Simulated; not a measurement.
The system is CaNi2.

```
Ni Ca
1.0
     0.00000    3.56266    3.56266
     3.56266    0.00000    3.56266
     3.56266    3.56266    0.00000
Ni Ca
4 2
Cartesian
  2.6720 2.6720 0.8907
  2.6720 0.8907 2.6720
  0.8907 2.6720 2.6720
  0.8907 0.8907 0.8907
  5.3440 5.3440 5.3440
  3.5627 3.5627 3.5627
```

The cell is a database's computed one.

Base run:

- Program: an electronic-structure code
- Functional: PBE
- Potentials or basis: built-in PAW
- Cutoff: 420 eV (not typed: the program's choice for these potentials)
- k mesh: 6 × 6 × 6
- Occupations: fermi-dirac, width 0.05 eV
- Spin: collinear spin, ferromagnetic start
- Starting moments: [1.25, 1.25, 1.25, 1.25, 0.0, 0.0] μB
- Fixed moment: 5 μB

Its results: pressure 8.9 GPa; site moments Ni +0.99; Ca +0.15 μB.

Q: The run is repeated on the same cell with these changes: fixed moment from 5 μB to 3 μB; moments at the start from [1.25, 1.25, 1.25, 1.25, 0.0, 0.0] to [0.75, 0.75, 0.75, 0.75, 0.0, 0.0]. What comes out?

A: Pressure 5.2 GPa; site moments Ni +0.63; Ca +0.06 μB.

Caveats: the total moment is fixed, so each spin has its own Fermi level; the thresholds are loose for stress.

Of two timed runs behind this (PBE single point; inputs of 6 atoms), the shorter needed 7.1 s of wall time and the longer 7.2 s, on 2 threads of Arm Neoverse V2. Launch command: `dft run input.yaml --threads 2 --pin off --max-ram 5632MiB --backend cpu --events-out ev --progress --plain --runs-dir out`. The hosts were shared with other jobs. The program was a development build.
